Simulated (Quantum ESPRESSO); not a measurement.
Runs of Quantum ESPRESSO 7.5 on TiAu. The structure is cubic, space group Pm-3m (No. 221). The conventional cell has a = 3.254 Å, b = 3.254 Å, c = 3.254 Å, α = 90.00°, β = 90.00°, γ = 90.00°. Au (site symmetry m-3m) has 8 Ti at 2.82 Å as nearest neighbours. Around Ti (site symmetry m-3m) lie 8 Au at 2.82 Å. Measurements of this composition are mostly on another form, of space group No. 51.

```csv
task,level,potentials or basis,spin,k mesh,cutoff (eV),SCF threshold,form of the LDA correlation,symmetry,gap on the mesh (eV),pressure (GPa),V0 of scaled cells (Å³/atom),B0 (GPa)
band structure,PBEsol,PseudoDojo 0.4 FR PBEsol standard,"SOC, no magnetisation",8 × 8 × 8,1143,4e-10 Ry,-,-,none,-5.6,-,-
equation of state,PBEsol,GBRV 1.5 PBEsol,off,8 × 8 × 8,612,4e-10 Ry,-,-,-,-,16.62,(b)
band structure,PBEsol,PseudoDojo 0.4.1 SR PBEsol standard,off,8 × 8 × 8,1143,4e-10 Ry,-,-,none,(a),-,-
equation of state,r2SCAN,SG15 PBE 1.2,off,6 × 6 × 6,952,1e-08 Ry,-,off,-,-,16.99,161
```

Alike in all rows: cell as given; smearing fermi-dirac 0.05 eV.

Task: Estimate the missing entries.

Result: (a) -5.1; (b) 160.

Caveats: spin-orbit coupling is left out, which moves the levels of the heavy elements (some runs); the potentials were made for another functional, which shifts forces and pressure (some runs).

A k mesh can miss the band edges, and rows without SOC leave out spin-orbit coupling on Au.

A gap of «none» marks a metal or a gap under the smearing width.

Wall time of the runs with 2 atoms in the input: PBEsol band structure, 20 s; PBEsol equation of state, 60 s; PBEsol band structure with spin-orbit coupling, 91 s; r2SCAN equation of state, 5.8 min. They ran on 2 MPI ranks of AMD EPYC 9R45 (Zen 5) or Intel Xeon 6975P-C (Granite Rapids). Launch command of the longest: `OMP_NUM_THREADS=1 mpirun -n 2 pw.x -nk 2 -in pw.in > pw.out`. Each time covers all that its run computed. The hosts were shared, so the times are rough.
